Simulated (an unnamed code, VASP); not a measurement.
# One calculation of Nb2N, two programs

Contents of INCAR:

```
SYSTEM = Nb2N
ALGO = Fast ; EDIFF = 1E-6
ENCUT = 520 ; GGA = PE
ISIF = 2 ; ISMEAR = -1
LASPH = .True. ; LCHARG = .False.
LREAL = .False. ; LWAVE = .False.
NELM = 80 ; PREC = Accurate
SIGMA = 0.05
```

File KPOINTS:

```
k-points
0
Gamma
  10 10 6
  0 0 0
```

POSCAR

```
Nb2N
1.0
    3.1574200603      0.0000000000      0.0000000000
   -1.5787100301      2.7344059826      0.0000000000
    0.0000000000      0.0000000000      4.8566930000
Nb N
2 1
Direct
    0.3333333333      0.6666666667      0.7475800000
    0.6666666667      0.3333333333      0.2524200000
    0.0000000000      0.0000000000      0.5000000000
```

The input input.yaml:

```yaml
crystal:
  lattice:
    - [3.1574200603, 0.0, 0.0]
    - [-1.5787100301, 2.7344059826, 0.0]
    - [0.0, 0.0, 4.856693]
  atoms:
    - { symbol: Nb, position: [0.3333333333, 0.6666666667, 0.74758] }
    - { symbol: Nb, position: [0.6666666667, 0.3333333333, 0.25242] }
    - { symbol: "N", position: [0.0, 0.0, 0.5] }
hamiltonian:
  xc: pbe
  pseudopotentials: { kind: paw }
kpoints:
  mp_grid: { grid: [10, 10, 6] }
scf:
  occupations: { method: fermi_dirac, width: 0.05 }
output:
  forces: true
  stress: true
  eigenvalues: true
  write_density: true
  write_potential: true
  elf: true
  volumetric_format: npy
```

Change from the starting cell: strain = 0.0.

Alike in both runs: task single point; functional PBE; k mesh 10 × 10 × 6; occupations fermi-dirac, width 0.05 eV; no spin polarisation.

|  | VASP | unnamed code |
| --- | --- | --- |
| version | VASP 6.6.1 | unnamed code |
| potentials or method | VASP PAW PBE potentials, release 64 (Nb_sv, N) | unnamed-code PAW |
| plane-wave cutoff (eV) | 520 | 420 |
| valence electrons in the cell | 31 | 31 |

The unnamed code gave:

```
gap on the k mesh at the Fermi level (eV)       : none
pressure (GPa)                                  : -3.4
largest component of the traceless stress (GPa) : 0.48
rms of the force components (eV/Å)              : 0.112
```

Problem. What did VASP give for the same quantities?

Solution. gap on the k mesh at the Fermi level (eV): none; pressure (GPa): -3.8; largest component of the traceless stress (GPa): 0.48; rms of the force components (eV/Å): 0.114.

Atom by atom the forces differ by 0.002 eV/Å (rms over components). A gap of «none» marks a metal or a gap that the smearing closes.

Time and hardware:

- unnamed code: 1.7 s of wall time on 2 threads of an Arm Neoverse V2, started by `dft run input.yaml --threads 2 --pin off --max-ram 5632MiB --backend cpu --events-out ev --progress --plain --runs-dir out`.

Each time is that of a single run on a host shared with other jobs, which can slow it. A run may also have computed things that aren't shown. The unnamed code was a development build.
